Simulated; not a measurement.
One relaxed cell of ZnF2 at several levels

A database entry relaxed whole under r2SCAN at zero pressure (P4_2/mnm, No. 136):

```
Zn F
1.0
     4.70241    0.00000    0.00000
     0.00000    4.70241    0.00000
     0.00000    0.00000    3.12827
Zn F
2 4
Cartesian
  0.0000 0.0000 0.0000
  2.3512 2.3512 1.5641
  1.4263 1.4263 0.0000
  0.9249 3.7776 1.5641
  3.2761 3.2761 0.0000
  3.7776 0.9249 1.5641
```

Single points on this cell with plane-wave PAW DFT (r2SCAN 500 eV, hybrids 420 eV; fermi-dirac occupations of width 0.020 eV; no moments): r2SCAN on a 6×6×10 Γ-centred mesh; HSE06 on a 4×4×6 Γ-centred mesh; PBE0 on a 4×4×6 Γ-centred mesh.

Task: What does each level give for gap and charges?

Result: The runs give:

```json
{"level": "r2SCAN", "gap (eV), or kind": "4.28", "pressure (GPa)": "0.0", "Bader charge of Zn (e)": "+1.53", "Bader charge of F (e)": "-0.77"}
{"level": "HSE06", "gap (eV), or kind": "6.16", "pressure (GPa)": "2.3", "Bader charge of Zn (e)": "+1.55", "Bader charge of F (e)": "-0.77"}
{"level": "PBE0", "gap (eV), or kind": "6.90", "pressure (GPa)": "2.1", "Bader charge of Zn (e)": "+1.55", "Bader charge of F (e)": "-0.77"}
```

Under r2SCAN the gap is 4.28 eV, over mesh and band path. HSE06 moves it by +1.88 eV and PBE0 by +2.62 eV; PBE0 keeps its exact exchange at long range, which widens the gap over HSE06's by 0.75 eV on their common mesh.

Caveats: the relaxation kept the start's symmetry; HSE06 is read on its mesh and at the zone's corners, PBE0 on its mesh alone; hybrid pressures are good to a few tenths of a GPa; pressure is positive in compression.

Cost: 4 timed runs behind this (inputs of 6 atoms) took 9.7 to 79 s of wall time each, on 2 threads of Intel Xeon 6975P-C (Granite Rapids). Launch command: `dft run input.yaml --threads 2 --pin off --max-ram 5632MiB --backend cpu --events-out ev --progress --plain --runs-dir out`. The hosts were shared, so the times are rough. The program was a development build.
